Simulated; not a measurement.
**Two-dimensional strain map in Mo₂N**

Method: DFT r2SCAN, scalar-relativistic, plane waves, PAW. Settings: plane waves to 500 eV, k-mesh 18×18×18 (Γ-centred), Gaussian smearing 0.15 eV. No spin polarisation. Energies are free energies at this smearing, counted from the undisturbed cell; pressure is positive in compression.

The starting cell (relaxed at this level; it needn't be the usual structure):

```
CELL_PARAMETERS angstrom
1.44029 0.83155 4.99083
-1.44029 0.83155 4.99083
0.00000 -1.66310 4.99083
ATOMIC_POSITIONS crystal
Mo 0.24283 0.24283 0.24283
Mo 0.75717 0.75717 0.75717
N 0.00000 0.00000 0.00000
```

The cell is strained by p along both x and y and by q along z, fractional coordinates fixed. Points are written (p, q).

Energy above the undisturbed cell in meV/atom (a dash: not computed):

```csv
p \ q,-0.050,-0.025,0.000,0.025,0.050
-0.050,329.1,227.4,?,125.4,114.6
-0.025,145.3,–,37.6,–,42.6
0.000,?,–,0.0,–,?
0.050,81.9,–,120.4,–,234.5
```

**Question.** Fill in the withheld energies.

**Answer.** (-0.050, 0.000): 161.2; (0.000, -0.050): 53.9; (0.000, 0.050): 46.9.

Run times: 14 of the runs behind this (r2SCAN single point; inputs of 3 atoms) took 17 to 49 s of wall time each (median 19 s), on 1 to 2 threads of Arm Neoverse V2 or Intel Xeon Platinum 8488C (Sapphire Rapids). The hosts were shared with other jobs. The program was a development build.
